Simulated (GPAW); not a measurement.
# InP (F-43m) in GPAW: settings compared, part 2 of 2

GPAW 26.7.0. The steps go on from the part before.

## 3. Relaxation of cell and atoms, PBE+D4

run.py reads:

```python
from ase.calculators.mixing import SumCalculator
from ase.filters import FrechetCellFilter
from ase.io import read, write
from ase.optimize import BFGS
from dftd4.ase import DFTD4
from gpaw import GPAW, PW

atoms = read('POSCAR')

calc = GPAW(mode=PW(600),
            xc='PBE',
            kpts={'size': (8, 8, 8), 'gamma': True},
            occupations={'name': 'fermi-dirac', 'width': 0.05},
            nbands=18,
            convergence={'density': 1e-05, 'forces': 0.0001},
            maxiter=150,
            txt='gpaw.txt')
atoms.calc = SumCalculator([calc, DFTD4(method='pbe')])
opt = BFGS(FrechetCellFilter(atoms), trajectory='relax.traj', logfile='-')
done = opt.run(fmax=0.01, steps=40)
calc.write('gs.gpw')
write('result.traj', atoms)
print('Converged:', done)
print('Cell:', atoms.cell.cellpar().round(4))
print('Volume:', round(atoms.get_volume(), 4))
print(atoms.get_scaled_positions().round(5))
```

POSCAR reads:

```
InP
1.0
    0.0000000000      2.9305000000      2.9305000000
    2.9305000000      0.0000000000      2.9305000000
    2.9305000000      2.9305000000      0.0000000000
In P
1 1
Direct
    0.0000000000      0.0000000000      0.0000000000
    0.7500000000      0.7500000000      0.7500000000
```

Potentials or basis: GPAW PAW data sets (gpaw-data 1.2.1), pw.

Command:

```bash
OMP_NUM_THREADS=1 python run.py
```

gpaw.txt:

```text
__  _  _
 | _ |_)|_||  |
 |__||  | ||/\| - 26.7.0

Input parameters:
  mode=PW(ecut=600.0),
  convergence={'density': 1e-05, 'forces': 0.0001},
  kpts=MonkhorstPack(size=(8, 8, 8), gamma=True),
  maxiter=150,
  nbands=18,
  occupations=Occupations(name='fermi-dirac', width=0.05),
  xc=XC(name='PBE')

Diagonalizing LCAO Hamiltonian
Converting LCAO to pw mode

                     P

       In

Atoms  # Å, Bohr magnetons
|   | symbol |        x |        y |        z |    initial magnetic moments |
|---|--------|----------|----------|----------|-----------------------------|
| 0 |     In | 0.000000 | 0.000000 | 0.000000 | ( 0.0000,  0.0000,  0.0000) |
| 1 |      P | 4.395750 | 4.395750 | 4.395750 | ( 0.0000,  0.0000,  0.0000) |

Unit cell  # Å
| periodic |        x |        y |        z |  lengths |    angles |
|----------|----------|----------|----------|----------|-----------|
|      yes | 0.000000 | 2.930500 | 2.930500 | 4.144353 | 60.000000 |
|      yes | 2.930500 | 0.000000 | 2.930500 | 4.144353 | 60.000000 |
|      yes | 2.930500 | 2.930500 | 0.000000 | 4.144353 | 60.000000 |

Number of symmetries: 24
Symmetry operations  # r_c * U_cc + t_c -> r_c
|    | kind |            matrix            |
|----|------|------------------------------|
|  0 |  E   |  1, 0, 0,  0, 1, 0,  0, 0, 1 |
|  1 |  σ   |  1, 0, 0,  0, 0, 1,  0, 1, 0 |
|  2 |  σ   |  1, 0,-1,  0, 1,-1,  0, 0,-1 |
|  3 |  C3  |  1, 0,-1,  0, 0,-1,  0, 1,-1 |
|  4 |  C3  |  1,-1, 0,  0,-1, 1,  0,-1, 0 |
|  5 |  σ   |  1,-1, 0,  0,-1, 0,  0,-1, 1 |
|  6 |  σ   |  0, 1, 0,  1, 0, 0,  0, 0, 1 |
|  7 |  C3  |  0, 1, 0,  0, 0, 1,  1, 0, 0 |
|  8 |  C2  |  0, 1,-1,  1, 0,-1,  0, 0,-1 |
|  9 |  S4  |  0, 1,-1,  0, 0,-1,  1, 0,-1 |
| 10 |  C3  |  0, 0, 1,  1, 0, 0,  0, 1, 0 |
| 11 |  σ   |  0, 0, 1,  0, 1, 0,  1, 0, 0 |
| 12 |  S4  |  0, 0,-1,  1, 0,-1,  0, 1,-1 |
| 13 |  C3  |  0, 0,-1,  0, 1,-1,  1, 0,-1 |
| 14 |  S4  |  0,-1, 1,  1,-1, 0,  0,-1, 0 |
| 15 |  C2  |  0,-1, 1,  0,-1, 0,  1,-1, 0 |
| 16 |  C3  |  0,-1, 0,  1,-1, 0,  0,-1, 1 |
| 17 |  S4  |  0,-1, 0,  0,-1, 1,  1,-1, 0 |
| 18 |  S4  | -1, 1, 0, -1, 0, 1, -1, 0, 0 |
| 19 |  C3  | -1, 1, 0, -1, 0, 0, -1, 0, 1 |
| 20 |  C3  | -1, 0, 1, -1, 1, 0, -1, 0, 0 |
| 21 |  S4  | -1, 0, 1, -1, 0, 0, -1, 1, 0 |
[... 202 lines left out ...]
Forces  # eV/Ang
|        x |        y |        z |
|----------|----------|----------|
| -0.00000 | -0.00000 | -0.00000 |  # In   0
| -0.00000 |  0.00000 |  0.00000 |  # P    1

Diagonalizing LCAO Hamiltonian
Converting LCAO to pw mode

                     P

       In

Atoms  # Å, Bohr magnetons
|   | symbol |         x |         y |         z |    initial magnetic moments |
|---|--------|-----------|-----------|-----------|-----------------------------|
| 0 |     In | -0.000000 | -0.000000 | -0.000000 | ( 0.0000,  0.0000,  0.0000) |
| 1 |      P |  4.399509 |  4.399509 |  4.399509 | ( 0.0000,  0.0000,  0.0000) |

Unit cell  # Å
| periodic |        x |        y |        z |  lengths |    angles |
|----------|----------|----------|----------|----------|-----------|
|      yes | 0.000000 | 2.933006 | 2.933006 | 4.147897 | 59.999999 |
|      yes | 2.933006 | 0.000000 | 2.933006 | 4.147897 | 59.999999 |
|      yes | 2.933006 | 2.933006 | 0.000000 | 4.147897 | 59.999999 |

Number of symmetries: 6
Symmetry operations  # r_c * U_cc + t_c -> r_c
|   | kind |            matrix            |
|---|------|------------------------------|
| 0 |  E   |  1, 0, 0,  0, 1, 0,  0, 0, 1 |
| 1 |  σ   |  1, 0, 0,  0, 0, 1,  0, 1, 0 |
| 2 |  σ   |  0, 1, 0,  1, 0, 0,  0, 0, 1 |
| 3 |  C3  |  0, 1, 0,  0, 0, 1,  1, 0, 0 |
| 4 |  C3  |  0, 0, 1,  1, 0, 0,  0, 1, 0 |
| 5 |  σ   |  0, 0, 1,  0, 1, 0,  1, 0, 0 |

BZ-sampling:
  Number of BZ points: 512
  Number of IBZ points: 65
[... 196 lines left out ...]
Forces  # eV/Ang
|        x |        y |        z |
|----------|----------|----------|
|  0.00000 |  0.00000 |  0.00000 |  # In   0
| -0.00000 | -0.00000 | -0.00000 |  # P    1

Interpolating wave functions to new cell

                     P

       In

Atoms  # Å, Bohr magnetons
|   | symbol |        x |        y |        z |    initial magnetic moments |
|---|--------|----------|----------|----------|-----------------------------|
| 0 |     In | 0.000000 | 0.000000 | 0.000000 | ( 0.0000,  0.0000,  0.0000) |
| 1 |      P | 4.411984 | 4.411984 | 4.411984 | ( 0.0000,  0.0000,  0.0000) |

Unit cell  # Å
| periodic |        x |        y |        z |  lengths |    angles |
|----------|----------|----------|----------|----------|-----------|
|      yes | 0.000002 | 2.941322 | 2.941322 | 4.159658 | 59.999963 |
|      yes | 2.941322 | 0.000002 | 2.941322 | 4.159658 | 59.999963 |
|      yes | 2.941322 | 2.941322 | 0.000002 | 4.159658 | 59.999963 |

Number of symmetries: 6
Symmetry operations  # r_c * U_cc + t_c -> r_c
|   | kind |            matrix            |
|---|------|------------------------------|
| 0 |  E   |  1, 0, 0,  0, 1, 0,  0, 0, 1 |
| 1 |  σ   |  1, 0, 0,  0, 0, 1,  0, 1, 0 |
| 2 |  σ   |  0, 1, 0,  1, 0, 0,  0, 0, 1 |
| 3 |  C3  |  0, 1, 0,  0, 0, 1,  1, 0, 0 |
| 4 |  C3  |  0, 0, 1,  1, 0, 0,  0, 1, 0 |
| 5 |  σ   |  0, 0, 1,  0, 1, 0,  1, 0, 0 |

BZ-sampling:
  Number of BZ points: 512
  Number of IBZ points: 65
[... 195 lines left out ...]
Forces  # eV/Ang
|        x |        y |        z |
|----------|----------|----------|
| -0.00000 | -0.00000 | -0.00000 |  # In   0
|  0.00000 |  0.00000 |  0.00000 |  # P    1

# Writing to gs.gpw (mode='')
```

What came out:

```yaml
Free_energy: -9.2881 eV
Relaxed_volume: 25.45 Å³/atom
Relaxed_cell: a = 4.160 Å, b = 4.160 Å, c = 4.160 Å, α = 60.00°, β = 60.00°, γ = 60.00°
Space_group_after_relaxing_to_0.05_Å: F-43m (No. 216)
Energy_gained_by_relaxing: 0.7 meV/atom
Ionic_steps: 3
Pressure_after_relaxing: 0.0 GPa
Band_gap_on_the_k_mesh: 0.65 eV, direct
Dispersion_energy_per_atom: -0.333 eV
```

Step by step:
```tsv
step	energy change (eV)	largest force (eV/Å)	pressure (GPa)	volume (Å³)
1	0.0000	0.0000	0.76	50.33
2	-0.0006	0.0000	0.58	50.46
3	-0.0015	0.0000	0.01	50.89
```

Final structure:
```yaml
crystal:
  lattice:
    - [0.00000, 2.94132, 2.94132]
    - [2.94132, 0.00000, 2.94132]
    - [2.94132, 2.94132, 0.00000]
  atoms:
    - { symbol: In, position: [0.00000, 0.00000, 0.00000] }
    - { symbol: P, position: [0.75000, 0.75000, 0.75000] }
```

Levels at points of the mesh, in eV from the valence-band top:
| k point | band 6 | band 7 | band 8 | band 9 | band 10 | band 11 | band 12 | band 13 |
| --- | --- | --- | --- | --- | --- | --- | --- | --- |
| (0.00, 0.00, 0.00) | -11.45 | 0.00 | 0.00 | 0.00 | 0.65 | 4.06 | 4.06 | 4.06 |
| (0.50, 0.00, 0.00) | -9.75 | -5.68 | -0.96 | -0.96 | 1.48 | 4.79 | 4.79 | 7.08 |
| (0.50, 0.50, 0.00) | -9.11 | -5.70 | -2.30 | -2.30 | 1.78 | 2.28 | 9.14 | 9.49 |
| (0.50, 0.50, 0.50) | -9.75 | -5.68 | -0.96 | -0.96 | 1.48 | 4.79 | 4.79 | 7.08 |

Caveat: the real-space grid changes only in steps as the cell moves; spin-orbit coupling is left out, which moves the levels of the heavy elements. Zero-point motion and thermal expansion aren't in these numbers.
